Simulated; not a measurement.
**MgB$_{2}$: energy from the work of forces and stress**

```
Mg B
1.0
     3.08500    0.00000    0.00000
    -1.54250    2.67169    0.00000
     0.00000    0.00000    3.52300
Mg B
1 2
Direct
  0.00000 0.00000 0.00000
  0.33333 0.66667 0.50000
  0.66667 0.33333 0.50000
```

These are results of DFT PBEsol, scalar-relativistic, plane waves, PAW, not measurements.

Cutoff 420 eV; k points 15×15×12 on the computed 3-atom cell (Γ-centred); Gaussian smearing, width 0.10 eV; no spin polarisation.

At the start the stress (GPa, compression positive, xx yy zz yz xz xy) is -3.74 -3.74 -1.98 0.00 0.00 0.00 and all forces are under 0.005 eV/Å. Each variant moves atoms by u and then strains the cell by ε, so an atom ends at (r + u)(1 + ε); shears are tensor components, each standing twice in ε. The starting volume is 29.04 Å³.

Variant 1: strain (xx yy zz yz xz xy, %) 4.61 4.61 -4.40 0.00 0.00 0.00. There the stress is -20.04 -20.04 3.96 0.00 0.00 0.00 GPa.

Variant 2: strain (xx yy zz yz xz xy, %) -2.83 -2.83 -1.33 0.00 0.00 0.00. There the stress is 11.85 11.85 3.99 0.00 0.00 0.00 GPa.

Variant 3: strain (xx yy zz yz xz xy, %) 5.59 5.59 -3.41 0.00 0.00 0.00. There the stress is -23.28 -23.28 1.08 0.00 0.00 0.00 GPa.

Variant 4: strain (xx yy zz yz xz xy, %) 2.28 2.28 8.28 0.00 0.00 0.00. There the stress is -13.12 -13.12 -19.96 0.00 0.00 0.00 GPa.

Problem. Estimate each change of free energy from forces and stresses by the trapezoid rule along the path (r + tu)(1 + tε), t from 0 to 1, and compare with the computed change.

Solution. The derivative of the energy along the path is −F·u(1 + tε) for the atoms and −V σ(1 + tε)⁻¹ : ε for the cell, with F, σ and V taken at t (σ positive in compression; 1 eV/Å³ = 160.2 GPa). Averaging t = 0 and t = 1 gives, in meV per atom:
| variant | work on atoms | work on cell | sum | computed |
| --- | --- | --- | --- | --- |
| 1 | 0.0 | 69.3 | 69.3 | 71.6 |
| 2 | 0.0 | 13.7 | 13.7 | 12.7 |
| 3 | 0.0 | 92.0 | 92.0 | 96.0 |
| 4 | 0.0 | 82.3 | 82.3 | 86.3 |

The rule is exact for a quadratic energy surface and overshoots a term ct³ by c/2, so the difference between the last two columns measures the net anharmonic part along the path (terms of opposite sign can cancel, and the finite basis adds a little): 3 to 8 % here.

Timing: 5 timed runs behind this (PBEsol single point; inputs of 3 atoms) needed 2.4 to 8.3 s of wall time each (median 6.2 s), on one thread of virtual AMD Turin (Zen 5), where recorded. Launch command of the longest: `dft run input.yaml --threads 1 --pin off --max-ram 1331MiB --backend cpu --events-out ev --progress --plain --runs-dir out`. Some hosts were shared, so the times are rough. The program was a development build.
